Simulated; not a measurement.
## Structures of SrSn₂As₂: which is lowest?

Plane-wave DFT with scalar-relativistic PAW potentials, cutoff 420 eV, Γ-centred meshes chosen by cell and gap, Gaussian smearing with energies taken to zero width. Every cell was relaxed (cell and atoms) in a run of its own, within the symmetry of its start. Functional: PBE.

Relaxed structures (starts from databases or built by putting these elements on another compound's sites):
A. R-3m, 5 atoms in the computed cell, a = 4.274 Å, c = 27.250 Å; sites (symmetry × multiplicity) Sr -3m × 3, Sn 3m × 6, As 3m × 6; start: database
B. P-3m1, 5 atoms in the computed cell, a = 5.121 Å, c = 6.565 Å; sites (symmetry × multiplicity) Sr -3m. × 1, Sn 3m. × 2, As 3m. × 2; start: built

Q: Rank them by energy. Could pressure change the order?

A:
| structure | group | E − E(lowest) (meV/atom) | V (Å³/atom) | gap on mesh (eV) |
| --- | --- | --- | --- | --- |
| A | R-3m | 0.0 | 28.74 | 0.12 |
| B | P-3m1 | 182 | 29.82 | 0.00 |

A is lowest, 182 meV/atom under B. The lowest is also the densest of these, so pressure wouldn't bring one of the others in at first order. Other structures may lie lower than all of these, and vibrations aren't counted.

Of two timed runs behind this (PBE cell relaxation; inputs of 5 atoms), the shorter took 2.1 min of wall time and the longer 5.7 min, on one thread of Arm Neoverse V2 or Intel Xeon at 2.5 GHz (Skylake/Cascade Lake). The hosts were shared, so the times are rough. The program was a development build.
